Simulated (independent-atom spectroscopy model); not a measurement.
Calculated for a thin film: kinematic factor at the mean atomic weight, Rutherford cross section in the laboratory frame with L'Ecuyer screening, area = atoms × cross section. Energy loss, isotope splitting and nuclear resonances are left out, resolution is ideal, and atoms about as light as the ion give no peak. Conditions: 0.2 MeV ¹H ions, scattering angle 160°.

Task: Which composition gives this spectrum?

| energy (keV) | relative intensity |
| --- | --- |
| 191.4 | 40.0 |
| 196.3 | 100.0 |

In this model the signal per atom, relative to the largest, is 0.240 for the peak at 191.4, 1.00 for the peak at 196.3.

A. Y₅Pb₃
B. YPb₂
C. Y₁₀Pb₃
D. YPb₃

Result: A. Assignments: 191.4 Y, 196.3 Pb. Intensity over signal per atom gives Y 40.0/0.240 ≈ 170, Pb 100.0/1.00 ≈ 100, in the ratio 5 : 3.
